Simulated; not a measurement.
Mo2C:

```xyz
3
Lattice="3.0560 0.0000 0.0000 -1.5280 2.6466 0.0000 0.0000 0.0000 4.6390" Properties=species:S:1:pos:R:3 pbc="T T T"
Mo    1.5280    0.8822    3.4803
Mo    0.0000    1.7644    1.1587
C     0.0000    0.0000    2.3195
```

The cell comes from a database or a generator and needn't be the stable form of this composition.

Base run:

| Item | Value |
| --- | --- |
| Program | unnamed code |
| Functional | r2SCAN |
| Potentials or basis | built-in PAW |
| Cutoff | 500 eV (not typed: the program's choice for these potentials) |
| k mesh | 10 × 10 × 6 |
| Occupations | fermi-dirac, width 0.05 eV |
| Spin | no spin polarisation |
| Hubbard terms | Mo d U = 6 eV |

Its results: band gap on the k mesh none (metal or under the smearing width); pressure 1.6 GPa; largest force 0.031 eV/Å.

Task: The run is repeated on the same cell with these changes: hubbard terms from Mo d U = 6 eV to none; hubbard projectors from ortho-atomic (the default) to none. What comes out?

Result: Band gap on the k mesh none (metal or under the smearing width); pressure -0.3 GPa; largest force 0.052 eV/Å.

Caveats: the PAW data sets come from PBE, with cores solved anew for the run's functional, which leaves a small shift of forces and pressure; the density of states is complete only up to the lowest level of the last band computed; U without spin polarisation on a metal has little footing (some runs); the U is typed as a test and isn't derived for this compound (some runs).

Timing: of two timed runs behind this (inputs of 3 atoms), the shorter took 9.4 s of wall time and the longer 13 s, on 2 threads of Arm Neoverse V1. Launch command: `dft run input.yaml --threads 2 --pin off --max-ram 5632MiB --backend cpu --events-out ev --progress --plain --runs-dir out`. The hosts were shared, so the times are rough. The program was a development build.
